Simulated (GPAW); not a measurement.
# SnSe2 (P-3m1) in GPAW: settings compared

Aim: see how the results for SnSe2 move with the level of theory and the settings. Levels: PBE, vdW-DF2. Tasks: band structure, equation of state.

Everything below comes from runs of GPAW 26.7.0. Logs are shortened: lines on timing, memory, paths and dates and some standing lists are left out, and cuts for length are marked. The log counts tension as positive stress, the text compression.

## (1) The crystal as given

The structure is trigonal, space group P-3m1 (No. 164). The conventional cell has a = 3.811 Å, b = 3.811 Å, c = 6.136 Å, α = 90.00°, β = 90.00°, γ = 120.00°. Sn (site symmetry -3m) is surrounded by 6 Se at 2.68 Å. Se (site symmetry 3m) has 3 Sn at 2.68 Å as nearest neighbours.

## (2) Band structure, PBE

File run.py:

```python
from ase import Atoms
from ase.dft.bandgap import bandgap
from ase.io import write
from gpaw import GPAW

atoms = Atoms(['Sn', 'Se', 'Se'],
              cell=[[3.811, 0.0, 0.0],
                    [-1.9055, 3.3004228138, 0.0],
                    [0.0, 0.0, 6.136]],
              scaled_positions=[[0.0, 0.0, 0.0],
                                [0.6666666667, 0.3333333333, 0.751],
                                [0.3333333333, 0.6666666667, 0.249]],
              pbc=True)

calc = GPAW(mode='fd',
            h=0.16,
            xc='PBE',
            kpts={'size': (6, 6, 3), 'gamma': True},
            occupations={'name': 'fermi-dirac', 'width': 0.05},
            nbands=24,
            convergence={'density': 1e-05, 'energy': 1e-05},
            maxiter=150,
            txt='gpaw.txt')
atoms.calc = calc
energy = atoms.get_potential_energy()
forces = atoms.get_forces()
calc.write('gs.gpw')
write('result.traj', atoms)
print(f'Energy: {energy:.6f} eV')
print('Forces (eV/A):')
print(forces.round(4))
print('Fermi level:', round(calc.get_fermi_level(), 4), 'eV')
print(f'Gap: {bandgap(calc)[0]:.4f} eV, direct: {bandgap(calc, direct=True)[0]:.4f} eV')

path = atoms.cell.bandpath('GMKGALHA,LM,KH', npoints=100, eps=1e-4)
bs_calc = calc.fixed_density(kpts=path, symmetry='off', nbands=39,
                             convergence={'bands': 'CBM+6.0', 'eigenstates': 1e-6}, txt='bands.txt')
bs = bs_calc.band_structure()
bs.write('bs.json')
print(f'Gap on the path: {bandgap(bs_calc)[0]:.4f} eV')
```

Potentials or basis: GPAW PAW data sets (gpaw-data 1.2.1), fd.

Started as:

```
$ OMP_NUM_THREADS=1 python run.py
```

gpaw.txt:

```text
__  _  _
 | _ |_)|_||  |
 |__||  | ||/\| - 26.7.0

Input parameters:
  mode=FD(),
  convergence={'density': 1e-05, 'energy': 1e-05},
  h=0.16,
  kpts=MonkhorstPack(size=(6, 6, 3), gamma=True),
  maxiter=150,
  nbands=24,
  occupations=Occupations(name='fermi-dirac', width=0.05),
  xc=XC(name='PBE')

Diagonalizing LCAO Hamiltonian
Converting LCAO to fd mode

             Se

         Se

       Sn

Atoms  # Å, Bohr magnetons
|   | symbol |         x |        y |        z |    initial magnetic moments |
|---|--------|-----------|----------|----------|-----------------------------|
| 0 |     Sn |  0.000000 | 0.000000 | 0.000000 | ( 0.0000,  0.0000,  0.0000) |
| 1 |     Se |  1.905500 | 1.100141 | 4.608136 | ( 0.0000,  0.0000,  0.0000) |
| 2 |     Se | -0.000000 | 2.200282 | 1.527864 | ( 0.0000,  0.0000,  0.0000) |

Unit cell  # Å
| periodic |         x |        y |        z |  lengths |     angles |
|----------|-----------|----------|----------|----------|------------|
|      yes |  3.811000 | 0.000000 | 0.000000 | 3.811000 |  90.000000 |
|      yes | -1.905500 | 3.300423 | 0.000000 | 3.811000 |  90.000000 |
|      yes |  0.000000 | 0.000000 | 6.136000 | 6.136000 | 120.000000 |

Number of symmetries: 12
Symmetry operations  # r_c * U_cc + t_c -> r_c
|    | kind |            matrix            |
|----|------|------------------------------|
|  0 |  σ   |  1, 1, 0,  0,-1, 0,  0, 0, 1 |
|  1 |  S6  |  1, 1, 0, -1, 0, 0,  0, 0,-1 |
|  2 |  E   |  1, 0, 0,  0, 1, 0,  0, 0, 1 |
|  3 |  C2  |  1, 0, 0, -1,-1, 0,  0, 0,-1 |
|  4 |  C2  |  0, 1, 0,  1, 0, 0,  0, 0,-1 |
|  5 |  C3  |  0, 1, 0, -1,-1, 0,  0, 0, 1 |
|  6 |  S6  |  0,-1, 0,  1, 1, 0,  0, 0,-1 |
|  7 |  σ   |  0,-1, 0, -1, 0, 0,  0, 0, 1 |
|  8 |  σ   | -1, 0, 0,  1, 1, 0,  0, 0, 1 |
|  9 |  i   | -1, 0, 0,  0,-1, 0,  0, 0,-1 |
| 10 |  C3  | -1,-1, 0,  1, 0, 0,  0, 0, 1 |
| 11 |  C2  | -1,-1, 0,  0, 1, 0,  0, 0,-1 |

BZ-sampling:
  Number of BZ points: 108
  Number of IBZ points: 17

  Monkhorst-Pack size: [6, 6, 3]
  Monkhorst-Pack shift: [0.08333333333333333, 0.08333333333333333, 0.0]

K-points  # in reciprocal-cell coordinates
|     |                                coordinates |     weight |
|-----|--------------------------------------------|------------|
|   0 | (  0.00000000,   0.00000000,   0.00000000) | 0.00925926 |
|   1 | (  0.00000000,   0.00000000,   0.33333333) | 0.01851852 |
|   2 | (  0.16666667,   0.00000000,  -0.33333333) | 0.05555556 |
|   3 | (  0.16666667,   0.00000000,   0.00000000) | 0.05555556 |
|   4 | (  0.16666667,   0.00000000,   0.33333333) | 0.05555556 |
|   5 | (  0.33333333,  -0.16666667,   0.00000000) | 0.05555556 |
|   6 | (  0.33333333,  -0.16666667,   0.33333333) | 0.11111111 |
|   7 | (  0.33333333,   0.00000000,  -0.33333333) | 0.05555556 |
|   8 | (  0.33333333,   0.00000000,   0.00000000) | 0.05555556 |
|   9 | (  0.33333333,   0.00000000,   0.33333333) | 0.05555556 |
| ... |                                            |            |
|  16 | (  0.50000000,   0.50000000,   0.33333333) | 0.05555556 |

Uniform wave function grid shape: (np.int64(20), np.int64(20), np.int64(40))
Spin-components: 1 (collinear spins)
Bands:           24
Projectors:      16
Spin-degeneracy: 2
Datatype:        complex128

Parallelization:
  kpt:    1
  domain: 1
  band:   1

Density:
  Valence electrons: 26.0
  Components: 1
  Grid points: [20 20 40]
  Charge: 0.0  # |e|

Potential:
  Grid points: [20 20 40]

species:
  Sn:
    name:    Tin
    Z:       50.0
    valence: 14
    core:    36
    charge:  0.0  # [|e|]
    compensation charges:
      type: gauss
      rc: 0.38  # [Å]
      lmax: 2
    cutoffs:
      filter: 2.23  # [Å]
      core: 2.35  # [Å]
    projectors
    | kind |    occ | energy [eV] | rcut [Å] |
    |------|--------|-------------|----------|
    |   5s |  2.000 |     -10.538 |    1.201 |
    |   5p |  2.000 |      -3.696 |    1.270 |
    |   4d | 10.000 |     -25.845 |    1.185 |
    |    s |        |      16.674 |    1.201 |
    |    p |        |      23.515 |    1.270 |
    |    d |        |       1.367 |    1.185 |

    Using partial waves for Sn as LCAO basis

  Se:
    name:    Selenium
    Z:       34.0
    valence: 6
    core:    28
    charge:  0.0  # [|e|]
    compensation charges:
      type: gauss
      rc: 0.27  # [Å]
      lmax: 2
    cutoffs:
      filter: 1.77  # [Å]
      core: 2.67  # [Å]
    projectors
    | kind |    occ | energy [eV] | rcut [Å] |
    |------|--------|-------------|----------|
    |   4s |  2.000 |     -17.277 |    0.847 |
    |   4p |  4.000 |      -6.512 |    1.005 |
    |    s |        |       9.935 |    0.847 |
    |    p |        |      20.699 |    1.005 |
    |    d |        |       0.000 |    0.847 |

    Using partial waves for Se as LCAO basis

Reference energy: -300217.757568  # eV

eigensolver:
  PPCG
  Converge bands: occupied
  niter=2

density mixing:
  MSR1-Mixer
  Pratt-step length: 0.05
  Maximum mixing coefficient: 0.75
  Old densities: 10
  SVD Regularization: 0.005
  Good broyden scale: 1.0
  Trust region scale: 1.0
  Backstep threshold: 4.0
  History deletion threshold: 6.0
  Fourier metric: weight=20.0, sigma=0.015

occupation numbers:
  Fermi-Dirac:
    width: 0.0500  # eV

FastPoissonSolver using
    Stencil: 8*3+1=25 point O(h^6) finite-difference Laplacian
    FFT axes: [np.int64(0), np.int64(1), np.int64(2)]
    FST axes: []

xc functional:
  name: PBE with 2 nearest neighbor stencil
interpolation: tri-quintic # 5. degree polynomial

convergence criteria:
- Maximum integral of absolute [dens]ity change: 1e-05 electrons / valence electron
- Maximum [total energy] change in last 3 cyles: 1e-05 eV / valence electron
- Maximum integral of absolute [eigenst]ate change: 4e-08 eV^2 / valence electron
maximum number of iterations: 150

SCF iterations
|iter     | |      energy | eigst |  dens |
|---------|-|-------------|-------|-------|
|iter:   1| |  -12.134379 | +0.58 |       |
|iter:   2| |  -12.117072 | -0.68 | -1.22 |
|iter:   3| |  -11.972473 | -0.94 | -1.26 |
|iter:   4| |  -11.939470 | -1.62 | -1.64 |
|iter:   5| |  -11.939492 | -2.51 | -2.09 |
|iter:   6| |  -11.939648c| -3.21 | -2.56 |
|iter:   7| |  -11.939675c| -4.21 | -3.28 |
|iter:   8| |  -11.939680c| -4.94 | -3.86 |
|iter:   9| |  -11.939680c| -5.67 | -4.54 |
|iter:  10| |  -11.939680c| -6.34 | -5.12c|
|iter:  11| |  -11.939680c| -6.88 | -5.52c|
|iter:  12| |  -11.939680c| -7.65c| -5.74c|

Converged in 12 steps
Energy contributions relative to reference atoms: (reference = -300217.757568)

Energy contributions:
  Kinetic:          30.333809
  Coulomb:         -27.225243
  Zero:             -0.045535
  External:          0.000000
  Xc:              -15.002691
  Entropy:          -0.000042
  Spinorbit:         0.000000
  ----------------------------
  Free energy:     -11.939701
  Extrapolated:    -11.939680

dipole moment: (-6.349466, -10.997598, -20.446248)  # |e|*Ang

Fermi level: 5.524
Eigenvalues  # (at kpt = [0.000, 0.000, 0.000])
| band index |      eig [eV] | occ [0-2] |
|------------|---------------|-----------|
|          0 |       -16.131 |     2.000 |
|        ... |               |           |
|          5 |        -8.848 |     2.000 |
|          6 |        -7.071 |     2.000 |
|          7 |        -0.904 |     2.000 |
|          8 |         4.435 |     2.000 |
|          9 |         4.436 |     2.000 |
|         10 |         4.747 |     2.000 |
[... 8 lines left out ...]
|         19 |        14.099 |     0.000 |
|         20 |        14.785 |     0.000 |
|        ... |               |           |
|         23 |        16.638 |     0.000 |

Gap: 0.777 eV
Transition (v -> c):
  (s=0, k=0, n=12, [0.00, 0.00, 0.00]) -> (s=0, k=16, n=13, [0.50, 0.50, 0.33])
Direct/indirect transitions are different
Direct gap: 1.105 eV
Transition at: (s=0, k=0, n=12, [0.00, 0.00, 0.00])

Forces  # eV/Ang
|        x |        y |        z |
|----------|----------|----------|
| -0.00000 | -0.00000 |  0.00000 |  # Sn   0
| -0.00000 | -0.00000 | -0.70128 |  # Se   1
| -0.00000 |  0.00000 |  0.70128 |  # Se   2

# Writing to gs.gpw (mode='')
```

bands.txt:

```text
Diagonalizing LCAO Hamiltonian
Converting LCAO to fd mode
convergence criteria:
- Maximum integral of absolute [eigenst]ate change: 1e-06 eV^2 / valence electron
maximum number of iterations: 150

SCF iterations
|iter     | |      energy | eigst |  dens |
|---------|-|-------------|-------|-------|
|iter:   1| |             | +1.40 |       |
[... 111 lines left out ...]
         [0.33333333, 0.33333333, 0.0625    ],
         [0.33333333, 0.33333333, 0.125     ],
         [0.33333333, 0.33333333, 0.1875    ],
         [0.33333333, 0.33333333, 0.25      ],
         [0.33333333, 0.33333333, 0.3125    ],
         [0.33333333, 0.33333333, 0.375     ],
         [0.33333333, 0.33333333, 0.4375    ],
         [0.33333333, 0.33333333, 0.5       ]])),
  maxiter=150,
  nbands=39,
  occupations=Occupations(name='fermi-dirac', width=0.05),
  symmetry=Symmetry(point_group=False, time_reversal=False),
  xc=XC(name='PBE')
```

Wall time 8.7 min (1 thread of Arm Neoverse V2, shared host); peak memory 1.6 GiB.

Results:

* Free energy: -11.9397 eV
* Largest force: 0.701 eV/Å
* Band gap on the k mesh: 0.78 eV, indirect (least direct gap 1.11 eV)
* Band gap along the path: 0.75 eV, indirect (least direct gap 1.11 eV)

Forces in eV/Å, atoms in the order of the input:
```
Sn   0.000  0.000  0.000
Se   0.000  0.000 -0.701
Se   0.000  0.000  0.701
```

Levels at the corners of the path, in eV from the valence-band top:
| point | band 10 | band 11 | band 12 | band 13 | band 14 | band 15 | band 16 | band 17 |
| --- | --- | --- | --- | --- | --- | --- | --- | --- |
| Γ | -0.74 | -0.43 | -0.43 | -0.04 | 1.06 | 2.90 | 4.60 | 4.60 |
| M | -2.94 | -2.73 | -1.23 | -0.35 | 1.12 | 3.76 | 5.42 | 5.45 |
| K | -3.75 | -3.39 | -1.56 | -1.56 | 1.40 | 6.62 | 6.62 | 7.18 |
| Γ | -0.74 | -0.43 | -0.43 | -0.04 | 1.06 | 2.90 | 4.60 | 4.60 |
| A | -0.83 | -0.83 | -0.28 | -0.28 | 2.42 | 2.88 | 4.33 | 4.33 |
| L | -2.56 | -2.03 | -0.88 | -0.74 | 0.84 | 4.22 | 4.81 | 5.80 |
| H | -4.25 | -3.76 | -0.41 | -0.41 | 2.52 | 4.71 | 4.71 | 6.21 |
| A | -0.83 | -0.83 | -0.28 | -0.28 | 2.42 | 2.88 | 4.33 | 4.33 |
| L | -2.56 | -2.03 | -0.88 | -0.74 | 0.84 | 4.22 | 4.81 | 5.80 |
| M | -2.94 | -2.73 | -1.23 | -0.35 | 1.12 | 3.76 | 5.42 | 5.45 |
| K | -3.75 | -3.39 | -1.56 | -1.56 | 1.40 | 6.62 | 6.62 | 7.18 |
| H | -4.25 | -3.76 | -0.41 | -0.41 | 2.52 | 4.71 | 4.71 | 6.21 |

Caveat: the real-space grid adds noise to forces; spin-orbit coupling is left out, which moves the levels of the heavy elements.

[end of part 1 of 2]
